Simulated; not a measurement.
Crystal: AlRh.

```
Rh Al
1.0
     2.97732    0.00000    0.00000
     0.00000    2.97732    0.00000
     0.00000    0.00000    2.97732
Rh Al
1 1
Direct
  0.50000 0.50000 0.50000
  0.00000 0.00000 0.00000
```

The cell comes from a database or a generator and needn't be the stable form of this composition.

```yaml
Program: an electronic-structure code
Task: relaxation of cell and atoms
Functional: PBEsol
Dispersion: D4
Potentials_or_basis: built-in PAW
Cutoff: "420 eV (not typed: the program's choice for these potentials)"
k_mesh: 9 × 9 × 9
Occupations: fermi-dirac, width 0.05 eV
Spin: no spin polarisation
```

At the start: volume 13.20 Å³/atom.

Q: Where does the relaxation end?

A: It ends after 6 steps and the volume is 12.87 Å³/atom (-2.4 %); space group Pm-3m (No. 221, to 0.05 Å).

Step by step:
```
step  energy change (eV)  largest force (eV/Å)  volume (Å³)
   1              0.0000                0.0000        26.39
   2             -0.0107                0.0000        25.63
   3             -0.0110                0.0000        25.75
   4             -0.0108                0.0000        25.75
   5             -0.0108                0.0000        25.75
   6             -0.0108                0.0000        25.75
```

Final structure:
```
CELL_PARAMETERS angstrom
2.95293 0.00000 0.00000
0.00000 2.95293 0.00000
0.00000 0.00000 2.95293
ATOMIC_POSITIONS crystal
Rh 0.50000 0.50000 0.50000
Al 0.00000 0.00000 0.00000
```

Caveat: the plane-wave basis is chosen anew once the cell has moved, so the energies of steps on either side of that aren't comparable; pairwise dispersion overbinds metals, which lowers pressure and volume; the PAW data sets come from PBE, with cores solved anew for the run's functional, which leaves a small shift of forces and pressure.

The PBEsol+D4 cell relaxation behind this (2 atoms in its input) took 4.9 s of wall time on 2 threads of Arm Neoverse V1, with a peak memory of 0.28 GiB. The command was `dft run input.yaml --threads 2 --pin off --max-ram 5632MiB --backend cpu --events-out ev --progress --plain --runs-dir out`. The host was shared with other jobs. The program was a development build.
